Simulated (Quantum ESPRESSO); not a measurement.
# TaC under changes of volume

One of the cells (10.985 Å³/atom); the others are scaled copies at fixed shape and fractional positions:

```
Ta C
1.0
     0.00000    2.22300    2.22300
     2.22300    0.00000    2.22300
     2.22300    2.22300    0.00000
Ta C
1 1
Cartesian
  0.0000 0.0000 0.0000
  2.2230 2.2230 2.2230
```

```yaml
Program: Quantum ESPRESSO 7.5
Functional: PBE
Dispersion: D3(BJ)
Potentials_or_basis: PseudoDojo 0.4.1 SR PBE standard
Cutoff: 1116 eV
Density_cutoff: 4463 eV
k_mesh: 10 × 10 × 10
Occupations: fermi-dirac, width 0.05 eV
Spin: no spin polarisation
```

```tsv
volume (Å³/atom)	energy over the lowest point (meV/atom)	pressure (GPa)
10.326	49.57	24.6
10.546	21.92	15.8
10.766	5.79	7.8
10.985	0.00	0.7
11.205	3.52	-5.8
11.425	15.49	-11.6
11.645	?	?
```

Question: What does the run at 11.645 Å³/atom give?

Answer: Energy over the lowest point 35.04 meV/atom; pressure -16.9 GPa.

Worked out: A Birch-Murnaghan fit of order 3 (a polynomial in V^(-2/3)) to the other rows has its minimum at 11.01 Å³/atom with B0 = V·E''(V) = 337 GPa and B' = 4.1. It gives 35.07 meV/atom at 11.645 Å³/atom, against the run's 35.04, and -dE/dV = -16.9 GPa, against -16.9.

Energies are extrapolated to zero smearing.

Caveats: pairwise dispersion overbinds metals, which lowers pressure and volume.

Run times: 7 timed runs behind this (PBE+D3(BJ) single point; inputs of 2 atoms) took 12 to 15 s of wall time each (median 13 s), on one thread of Intel Xeon 6975P-C (Granite Rapids). Launch command: `OMP_NUM_THREADS=1 pw.x -in pw.in > pw.out`. The hosts were shared with other jobs.
